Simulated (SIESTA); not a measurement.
TiS2:

```
Ti S
1.0
     3.41200    0.00000    0.00000
    -1.70600    2.95488    0.00000
     0.00000    0.00000    5.69500
Ti S
1 2
Direct
  0.00000 0.00000 0.00000
  0.66667 0.33333 0.75000
  0.33333 0.66667 0.25000
```

Base run:

```yaml
Program: SIESTA 5.4.2
Functional: RPBE
Potentials_or_basis: PseudoDojo 0.4 standard (PBE files)
Basis: DZP (energy shift 0.003 Ry; two zetas on semicore shells)
Grid_cutoff: 800 Ry
Energy_shift: 0.003 Ry
k_mesh: 9 × 9 × 5
Occupations: fermi-dirac, width 0.05 eV
Spin: no spin polarisation
```

Its results: band gap on the k mesh none (metal or under the smearing width); pressure 3.5 GPa; largest force 0.136 eV/Å.

**Question.** The run is repeated on the same cell with these changes: functional from RPBE to vdW-DF-cx. What comes out?

**Answer.** Band gap on the k mesh none (metal or under the smearing width); pressure -1.7 GPa; largest force 0.091 eV/Å.

Caveats: the potentials were made for another functional, which shifts forces and pressure; the basis of atomic orbitals isn't converged, which shifts pressures, moduli and gaps.

Wall-clock times with 3 atoms in the input: RPBE band structure, 95 s; vdW-DF-cx band structure, 3.1 min. They ran on one thread of Intel Xeon Platinum 8375C (Ice Lake). Launch command of the longer: `siesta < TiS2.fdf > TiS2.out 2>&1`. The times give a sense of scale, and aren't a controlled comparison. The hosts were shared, so the times are rough.
